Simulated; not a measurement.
## Calculated 47Ti nuclear quadrupole resonance for Ti2O3

Cell: a structure deposited in the COD, ions relaxed with PBE at fixed cell.

Space group R-3c:H (No. 167); a = 5.1490, c = 13.6420 Å, γ = 120.00°.

| site | Wyckoff | site symmetry | x | y | z |
| --- | --- | --- | --- | --- | --- |
| Ti | 12c | 3. | 0.0000 | 0.0000 | 0.3458 |
| O | 18e | .2 | 0.6460 | 0.6667 | 0.9167 |

One atom of each set is listed; the run and its k-mesh use a cell of 10 atoms with edges of 5.43, 5.43, 5.43 Å.

All values are calculated (DFT, PBE, plane waves and PAW (field gradients read without the response of the frozen cores, which leaves them typically 4 to 6 % off), scalar-relativistic, collinear spin, 420 eV cutoff, Γ-centred 5×5×5 k-points, Fermi–Dirac smearing 0.02 eV), not measured. Start moments as typed (μB): 1 on each Ti, none on the rest.

47Ti: I = 5/2, Q = 302.0 mb (year-2017 value). Static lattice, zero field.

Problem. The simulated lines lie at 1.87, 3.73 MHz. What are |C_Q|, η and |V_zz| at Ti?

Solution. For I = 5/2 and η = 0 the lines are 3|C_Q|/20 and twice that; η pulls their ratio below 2. Here |C_Q| = 12.4 MHz, η = 0.00 and |V_zz| = 1.70 × 10²¹ V/m². The calculation gives V_zz negative; the lines don't show the sign. The site has 6 O at 2.02–2.07 Å.

An axis of threefold or higher order runs through Ti, so V_zz lies along it and η is zero.

At this cell the principal stresses reach 5 GPa in size with PBE, which can matter for small gradients. The run finds no gap above 0.1 eV (a metal, or nearly one), so the gradients can move by 10 % or more with the k-mesh. Semilocal functionals can leave a metal where correlation in the d or f shell opens a gap in the real compound, and that would change the values at and beside Ti. The start moments die out, and the run ends without spin.

The relaxation (4 steps) took 51 s of wall time (52 s of CPU time) and 0.59 GiB at its peak, on 1 thread of Intel Xeon Platinum 8259CL CPU @ 2.50GHz (Skylake/Cascade Lake) (x86_64; 16 cores open to the job, memory cap 3.0 GiB, no GPU), a shared host with a load of 0.3 a core.
